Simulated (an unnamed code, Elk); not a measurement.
# CsAu: Kohn–Sham core eigenvalues

```
Cs Au
1.0
     4.25800    0.00000    0.00000
     0.00000    4.25800    0.00000
     0.00000    0.00000    4.25800
Cs Au
1 1
Direct
  0.50000 0.50000 0.50000
  0.00000 0.00000 0.00000
```

Atoms are numbered in the order listed.

The cell is a measured one (Crystallography Open Database entry 1517937); the temperature and pressure of the measurement aren't taken into account, and nothing was relaxed.

All numbers below come from DFT, PBE, all-electron APW+lo, Dirac cores, scalar-relativistic bands in Elk 11.2.3 with local patches.

Numerical set-up: a Γ-centred 8×8×8 k mesh, Fermi–Dirac smearing of 0.0272 eV, R·Kmax = 8 on the mean sphere radius, lmax = 10, no spin polarisation; Elk's stock basis has no local orbital for empty d or f shells, so empty levels can lie too high; the unnamed code's LAPW agrees with Elk's plain run of this crystal within 0.15 eV in the gap (where the two part, Elk's levels and gaps are left out).

Levels are Kohn–Sham eigenvalues in eV below the valence-band top. Cores are solved by the Dirac equation on point nuclei, without Breit or QED terms; the bands are scalar-relativistic. These are initial-state values: measured binding energies are usually larger (except deep s levels of the heaviest atoms), while splittings and shifts carry over better.

Cs1 (sphere radius 2.80 bohr, 53.03 e inside): 1s 35767.1, 2s 5604.0, 2p1/2 5271.6, 2p3/2 4919.3, 3s 1160.89, 3p1/2 1022.07, 3p3/2 954.55, 3d3/2 710.76, 3d5/2 696.43, 4s 214.71, 4p1/2 164.90, 4p3/2 151.13
Au2 (sphere radius 2.80 bohr, 78.11 e inside): 1s 80653.7, 2s 14215.8, 2p1/2 13629.8, 2p3/2 11793.8, 3s 3351.9, 3p1/2 3088.9, 3p3/2 2683.7, 3d3/2 2248.1, 3d5/2 2161.0, 4s 724.18, 4p1/2 612.08, 4p3/2 514.90, 4d3/2 331.75, 4d5/2 313.66, 5s 103.57

Problem. What are the spin–orbit splittings of the core shells of Cs1?

Solution. 2p 352.3 eV, 3p 67.5 eV, 3d 14.3 eV, 4p 13.8 eV.

Shifts from these values (positive: deeper below the valence-band top) under changes of the run:

```
                 change  Cs1 1s (eV)  Cs1 4p3/2 (eV)  Au2 1s (eV)  Au2 5s (eV)
         functional LDA       -38.72           -0.58       -64.94        +0.12
  volume scaled by 1.06        +0.03           +0.03        -0.13        -0.14
  volume scaled by 1.03        +0.02           +0.01        -0.07        -0.07
volume scaled by 0.9405        -0.02           -0.02        +0.15        +0.15
  volume scaled by 0.97        -0.01           -0.01        +0.07        +0.07
        functional AM05       -35.97           -0.36       -60.75        +0.06
```

Wall time of the runs with 2 atoms in the input: unnamed code, 29 s. They ran on one thread of Intel Xeon Platinum 8488C (Sapphire Rapids), where recorded. The times give a sense of scale. Some hosts were shared with other jobs. The unnamed code was a development build.
